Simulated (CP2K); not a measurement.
Runs of CP2K 2026.2 on WC (Qusongite). The structure is hexagonal, space group P-6m2 (No. 187). Conventional cell: a = 2.907 Å, b = 2.907 Å, c = 2.837 Å, α = 90.00°, β = 90.00°, γ = 120.00°. Around W (site symmetry -6m2) lie 6 C at 2.20 Å. C (site symmetry -6m2) is surrounded by 6 W at 2.20 Å. 

```csv
task,level,potentials or basis,cell,smearing,EPS_DEFAULT,NGRIDS,points a segment of the path (NPOINTS),bands added on the path,gap on the mesh (eV),pressure (GPa)
band structure,LDA,"GTH_POTENTIALS W GTH-PADE-q14, C GTH-PADE-q4; TZVP-MOLOPT-PBE-GTH basis",as given,fermi-dirac 0.1 eV,1.0E-9,5,6,6,none,-37.4
band structure,PBE,"POTENTIAL_UZH W GTH-PBE-q14, C GTH-PBE-q4; TZVP-MOLOPT-PBE-GTH basis",as given,fermi-dirac 0.01 eV,1.0E-9,4,8,2,none,2.7
single point,PBEsol,"POTENTIAL_UZH W GTH-PBE-q14, C GTH-PBE-q4; TZVP-MOLOPT-PBE-GTH basis","atoms moved at random, drawn with an rms of 0.05 Å",fermi-dirac 0.05 eV,1.0E-10,4,-,-,none,-3.3
band structure,PBEsol,"POTENTIAL_UZH W GTH-PBE-q14, C GTH-PBE-q4; TZVP-MOLOPT-PBE-GTH basis",as given,fermi-dirac 0.05 eV,1.0E-10,4,10,4,none,(a)
```

Alike in all rows: no spin polarisation; k mesh 10 × 10 × 9.

Estimate the missing entries.

(a) -4.0.

Caveats: the basis of atomic orbitals isn't converged, which shifts pressures, moduli and gaps; spin-orbit coupling is left out, which moves the levels of the heavy elements (some runs); the potentials were made for another functional, which shifts forces and pressure (some runs); the pressure on the cell as given is tens of GPa (some runs).

A k mesh can miss the band edges, and the runs leave out spin-orbit coupling on W.

A gap of «none» marks a metal or a gap under the smearing width.

Wall time of the runs with 2 atoms in the input: LDA band structure, 78 s; PBE band structure, 79 s; PBEsol band structure, 94 s; PBEsol single point, 2.4 min. They ran on one thread of Arm Neoverse V2. Launch command of the longest: `OMP_NUM_THREADS=1 cp2k.psmp -i wc_scf.inp -o wc_scf.out`. This isn't a like-for-like benchmark. The hosts were shared with other jobs.
